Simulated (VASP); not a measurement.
# GaAgS2 (I-42d) in VASP: further runs, part 2 of 2

VASP 6.6.1.

## Step 5: Single point, PBE

File INCAR:

```
PREC = Accurate
ENCUT = 520
EDIFF = 1E-6
ISMEAR = 0
SIGMA = 0.02
LREAL = False
LASPH = True
NELM = 60
ALGO = Normal
ISIF = 2
LWAVE = False
LCHARG = False
GGA = PE
NBANDS = 46
```

File KPOINTS:

```
Automatic mesh
0
Gamma
  7 7 7
```

File POSCAR:

```
GaAgS2
6.5613
   -0.438480179233      0.438480179233      0.784524408273
    0.438480179233     -0.438480179233      0.784524408273
    0.438480179233      0.438480179233     -0.784524408273
Ag Ga S
2 2 4
Direct
    0.7500000000      0.2500000000      0.5000000000
    0.0000000000      0.0000000000      0.0000000000
    0.2500000000      0.7500000000      0.5000000000
    0.5000000000      0.5000000000      0.0000000000
    0.1790000000      0.6250000000      0.0540000000
    0.8750000000      0.8210000000      0.4460000000
    0.5710000000      0.1250000000      0.9460000000
    0.3750000000      0.4290000000      0.5540000000
```

Potentials or basis: VASP PAW PBE potentials, release 54 (Ag, Ga_d, S).

Run with:

```bash
$ cat potpaw_PBE.54/Ag/POTCAR potpaw_PBE.54/Ga_d/POTCAR potpaw_PBE.54/S/POTCAR > POTCAR
$ mpirun -np 1 vasp_std > vasp.out
```

OUTCAR:

```text
PREC = Accurate
   ENCUT = 520
   EDIFF = 1E-6
   ISMEAR = 0
   LREAL = False
   LASPH = True
   NELM = 60
   ISIF = 2
   GGA = PE

 ion  position               nearest neighbor table
   1  0.750  0.250  0.500-   6 2.60   8 2.60   7 2.60   5 2.60
   2  0.000  0.000  0.000-   5 2.60   7 2.60   6 2.60   8 2.60
   3  0.250  0.750  0.500-   5 2.24   6 2.24   7 2.24   8 2.24
   4  0.500  0.500  0.000-   8 2.24   6 2.24   7 2.24   5 2.24
   5  0.179  0.625  0.054-   3 2.24   4 2.24   2 2.60   1 2.60
   6  0.875  0.821  0.446-   3 2.24   4 2.24   1 2.60   2 2.60
   7  0.571  0.125  0.946-   3 2.24   4 2.24   2 2.60   1 2.60
   8  0.375  0.429  0.554-   4 2.24   3 2.24   1 2.60   2 2.60

  LATTYP: Found a body centered tetragonal cell.
 ALAT       =     5.7540000000
 C/A-ratio  =     1.7891901286

  Lattice vectors:

 A1 = (  -2.8770000000,   2.8770000000,   5.1475000000)
 A2 = (   2.8770000000,  -2.8770000000,   5.1475000000)
 A3 = (   2.8770000000,   2.8770000000,  -5.1475000000)

Analysis of symmetry for initial positions (statically):
=====================================================================
 Subroutine PRICEL returns:
 Original cell was already a primitive cell.

 Routine SETGRP: Setting up the symmetry group for a
 body centered tetragonal supercell.

 Subroutine GETGRP returns: Found  8 space group operations
 (whereof  4 operations were pure point group operations)
 out of a pool of 16 trial point group operations.

The static configuration has the point symmetry S_4 .
 The point group associated with its full space group is D_2d.

Analysis of symmetry for dynamics (positions and initial velocities):
=====================================================================
 Subroutine PRICEL returns:
 Original cell was already a primitive cell.

 Routine SETGRP: Setting up the symmetry group for a
 body centered tetragonal supercell.

 Subroutine GETGRP returns: Found  8 space group operations
 (whereof  4 operations were pure point group operations)
 out of a pool of 16 trial point group operations.

The dynamic configuration has the point symmetry S_4 .
 The point group associated with its full space group is D_2d.

 Subroutine INISYM returns: Found  8 space group operations
 (whereof  4 operations are pure point group operations),
 and found     1 'primitive' translations

----------------------------------------------------------------------------------------

                                     Primitive cell

  volume of cell :     170.4261

  direct lattice vectors                    reciprocal lattice vectors
    -2.877000000  2.877000000  5.147500000     0.000000000  0.173792145  0.097134531
     2.877000000 -2.877000000  5.147500000     0.173792145  0.000000000  0.097134531
     2.877000000  2.877000000 -5.147500000     0.173792145  0.173792145  0.000000000

  length of vectors
     6.561327171  6.561327171  6.561327171     0.199095019  0.199095019  0.245779208

  position of ions in fractional coordinates (direct lattice)
     0.750000000  0.250000000  0.500000000
     0.000000000  0.000000000  0.000000000
[... 48 lines left out ...]
  0.285714  0.000000 -0.000000      8.000000
  0.428571 -0.000000  0.000000      8.000000
  0.142857  0.142857 -0.000000      8.000000
  0.285714  0.142857  0.000000     16.000000
[... 16 lines left out ...]
 -0.142857  0.285714  0.142857      8.000000
 -0.428571  0.428571  0.142857      8.000000
 [... further k-points ...]
   k-points           NKPTS =     40   k-points in BZ     NKDIM =     40   number of bands    NBANDS=     46
   number of dos      NEDOS =    301   number of ions     NIONS =      8
   total plane-waves  NPLWV = 125000
   dimension x,y,z NGX =    50 NGY =   50 NGZ =   50
   dimension x,y,z NGXF=   100 NGYF=  100 NGZF=  100
   ions per type =               2   2   4
   NGX,Y,Z   is equivalent  to a cutoff of  12.67, 12.67, 12.67 a.u.
   NGXF,Y,Z  is equivalent  to a cutoff of  25.34, 25.34, 25.34 a.u.
 SYSTEM =  unknown system
   PREC   = accura    normal or accurate (medium, high low for compatibility)
   ISTART =      0    job   : 0-new  1-cont  2-samecut
   ICHARG =      2    charge: 1-file 2-atom 10-const
   ISPIN  =      1    spin polarized calculation?
   LNONCOLLINEAR =      F non collinear calculations
   LSORBIT =      F    spin-orbit coupling
   LASPH  =      T    aspherical Exc in radial PAW
   ENCUT  =  520.0 eV  38.22 Ry    6.18 a.u.  12.20 12.20 12.20*2*pi/ulx,y,z
   NELM   =     60;   NELMIN=  2; NELMDL= -5     # of ELM steps
   EDIFF  = 0.1E-05   stopping-criterion for ELM
   LREAL  =      F    real-space projection
   EDIFFG = 0.1E-04   stopping-criterion for IOM
   NSW    =      0    number of steps for IOM
   IBRION =     -1    ionic relax: 0-MD 1-quasi-New 2-CG
   NFREE  =      0    steps in history (QN), initial steepest desc. (CG)
   ISIF   =      2    stress and relaxation
   ISYM   =      2    0-nonsym 1-usesym 2-fastsym
   POTIM  = 0.5000    time-step for ionic-motion
   TEBEG  =    0.0;   TEEND  =   0.0 temperature during run
   PSTRESS=    0.0 pullay stress
   NELECT =      72.0000    total number of electrons
   NUPDOWN=      -1.0000    fix difference up-down
   EMIN   =  10.00;   EMAX   =-10.00  energy-range for DOS
   EFERMI =   0.00;   METHOD = LEGACY
   ISMEAR =     0;   SIGMA  =   0.02  broadening in eV -4-tet -1-fermi 0-gaus
   EFERMI_NEDOS =   21; number of points for ismear=-14 and -15
   IALGO  =     38    algorithm
   IMIX   =      4    mixing-type and parameters
     AMIX     =   0.40;   BMIX     =  1.00
     AMIX_MAG =   1.60;   BMIX_MAG =  1.00
  volume/ion in A,a.u.               =      21.30       143.76
  Fermi-wavevector in a.u.,A,eV,Ry     =   1.228401  2.321342 20.530784  1.508970
  Thomas-Fermi vector in A             =   2.363328
   LORBIT       =      0    0 simple, 1 ext, 2 COOP (PROOUT), +10 PAW based schemes
   GGA     = PE    functional components
   LHFCALC =     F    Hartree Fock is set to
   AEXX    =    0.0000 exact exchange contribution
   IVDW    =     0    specifies the selected vdW correction
   LEPSILON=     F    determine dielectric tensor
   LRPA    =     F    only Hartree local field effects (RPA)
 non-spin polarized calculation
 Gauss-broadening in eV      SIGMA  =   0.02
  energy-cutoff  :      520.00
  volume of cell :      170.43
 maximum number of plane-waves:      4609
 NGX is ok and might be reduce to    50
   NGX = 25   NGY = 25   NGZ = 25

 number of electron      72.0000007 magnetization

 Free energy of the ion-electron system (eV)
  ---------------------------------------------------
  ext. energy  EPLUGINS =         0.00000000
  ---------------------------------------------------
  free energy    TOTEN  =       -31.54732165 eV

  energy without entropy =      -31.54732165  energy(sigma->0) =      -31.54732165

 E-fermi :   4.0276     XC(G=0):  -9.6912

 val. band max:        3.8927344933   @ k =   0.0000   0.0000   0.0000
 cond. band min:       5.2912361358   @ k =   0.0000   0.0000   0.0000
 fundamental gap:      1.3985016425
 Fermi energy:         4.0276323426

 k-point     1 :       0.0000    0.0000    0.0000
  band No.  band energies     occupation
      1     -10.9698      2.00000
      2     -10.9698      2.00000
      3     -10.9658      2.00000
      4     -10.7321      2.00000
      5     -10.7130      2.00000
      6     -10.7130      2.00000
[... 1165 lines left out ...]
     45      10.3808      0.00000
     46      10.6361      0.00000

 [... further k-points ...]

------------------------ aborting loop because EDIFF is reached ----------------------------------------

  FORCE on cell =-STRESS in cart. coord.  units (eV):
  Direction    XX          YY          ZZ          XY          YZ          ZX
  --------------------------------------------------------------------------------------
  -------------------------------------------------------------------------------------
  Total        4.1824392      4.1824392      4.2312985      0.0000000      0.0000000      0.0000000
  in kB       39.3191525     39.3191525     39.7784788      0.0000000      0.0000000      0.0000000
  external PRESSURE =      39.4722612 kB  Pullay stress =       0.0000000 kB

 VOLUME and BASIS-vectors are now :
 -----------------------------------------------------------------------------
  energy-cutoff  :      520.00
  volume of cell :      170.43
      direct lattice vectors                 reciprocal lattice vectors
    -2.877000000  2.877000000  5.147500000     0.000000000  0.173792145  0.097134531
     2.877000000 -2.877000000  5.147500000     0.173792145  0.000000000  0.097134531
     2.877000000  2.877000000 -5.147500000     0.173792145  0.173792145  0.000000000

 POSITION                                       TOTAL-FORCE (eV/Angst)
 -----------------------------------------------------------------------------------
     -0.00000      2.87700      2.57375         0.000000      0.000000      0.000000
      0.00000      0.00000      0.00000        -0.000000     -0.000000      0.000000
      2.87700     -0.00000      2.57375         0.000000      0.000000      0.000000
      0.00000      0.00000      5.14750         0.000000      0.000000      0.000000
      1.43850     -1.12778      3.86063        -0.000000     -1.064079      0.000000
      1.12778      1.43850      6.43438         1.064079      0.000000      0.000000
      1.43850      4.00478     -1.28688        -0.000000      1.064079      0.000000
      1.74922      1.43850      1.28688        -1.064079      0.000000      0.000000
 -----------------------------------------------------------------------------------
    total drift:                                0.000009      0.000009      0.000009

  FREE ENERGIE OF THE ION-ELECTRON SYSTEM (eV)
  ---------------------------------------------------
  free  energy   TOTEN  =       -31.5473216478 eV

  energy  without entropy=      -31.5473216478  energy(sigma->0) =      -31.54732165
```

Wall time 4 min (1 thread of Intel Xeon Platinum 8488C (Sapphire Rapids), shared host); peak memory 0.51 GiB.

Results:

* Free energy: -31.5473 eV
* Pressure: 3.9 GPa
* Largest force: 1.064 eV/Å
* Band gap on the k mesh: 1.40 eV, direct

Forces on the atoms (eV/Å):
```
Ag   0.000  0.000  0.000
Ag   0.000  0.000  0.000
Ga   0.000  0.000  0.000
Ga   0.000  0.000  0.000
S    0.000 -1.064  0.000
S    1.064  0.000  0.000
S    0.000  1.064  0.000
S   -1.064  0.000  0.000
```

Caveat: forces of over 1 eV/Å show positions far from the minimum, so gaps and moduli don't describe the material at rest.

## Step 6: The reference run

An earlier run on the cell as given: functional PBE; potentials or basis VASP PAW PBE potentials, release 64 (Ag, Ga_d, S); cutoff 520 eV; k mesh 7 × 7 × 7; occupations fermi-dirac, width 0.05 eV; no spin polarisation.

* Pressure: 3.9 GPa
* Largest force: 1.064 eV/Å
* Band gap on the k mesh: 1.40 eV, direct

## Step 7: The runs side by side

```tsv
task	level	potentials or basis	cell	k mesh	cutoff (eV)	smearing	gap on the mesh (eV)	pressure (GPa)	relaxed volume (Å³/atom)	largest force (eV/Å)
relaxation of cell and atoms	PBEsol+D3	VASP PAW PBE potentials, release 64 (Ag, Ga_d, S)	relaxed	5 × 5 × 5	600	fermi-dirac 0.05 eV	1.05	0.0	20.33	0.01
relaxation of cell and atoms	PBEsol+D3(BJ)	VASP PAW PBE potentials, release 64 (Ag, Ga_d, S)	relaxed	5 × 5 × 5	600	fermi-dirac 0.05 eV	1.05	0.1	20.30	0.01
relaxation of cell and atoms	PBEsol+D4	VASP PAW PBE potentials, release 64 (Ag, Ga_d, S)	relaxed	5 × 5 × 5	600	fermi-dirac 0.05 eV	1.02	0.0	20.49	-
single point	PBE	VASP PAW PBE potentials, release 54 (Ag, Ga_d, S)	as given	7 × 7 × 7	520	gaussian 0.02 eV	1.40	3.9	-	1.06
single point	PBE	VASP PAW PBE potentials, release 64 (Ag, Ga_d, S)	as given	7 × 7 × 7	520	fermi-dirac 0.05 eV	1.40	3.9	-	1.06
```

Alike in all rows: no spin polarisation.

Caveats: the PAW data sets were made with another functional, which shifts forces and pressure a little (some runs); forces of over 1 eV/Å show positions far from the minimum, so gaps and moduli don't describe the material at rest (some runs).

Absolute energies hang on the potentials; compare differences alone.
